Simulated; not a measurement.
**CdTe: zone-centre modes under pressure**

CdTe, F-43m, a = 6.489 Å. The program: PBEsol, PAW, 420 eV, Γ-centred 8×8×8 mesh on 2 atoms, fixed occupations; no spin polarisation. Cell and atoms are relaxed at each pressure with the symmetry kept; optical modes at Γ by linear response, in cm⁻¹, the highest, without the LO field. The real crystal is known to change phase within this range, so the rows at high pressure are metastable.

```tsv
P (GPa)	V (Å³/atom)	ω1
0	34.160	141.1
5	31.032	?
11	28.677	189.4
22	25.941	221.2
```

**Question.** Get the mode's Grüneisen parameter γ = −d ln ω/d ln V from the other rows and predict the missing frequency.

**Answer.** ln(V/V0) = 0.0000, -0.0960, -0.1750, -0.2752; a line through ln(ω/ω0) of the 3 known rows gives ω1: γ = 1.639 (intercept 0.0020), predicted 165.5, computed 166.6. The miss is 0.7 %, or 4 % of the shift under pressure, so a constant γ serves at that level.

Cost: 4 timed runs behind this (PBEsol phonon) needed 35 s to 12 min of wall time each, on one thread of AMD EPYC 9R45 (Zen 5) or Intel Xeon Platinum 8259CL (Skylake/Cascade Lake). The hosts were shared with other jobs. The program was a development build.
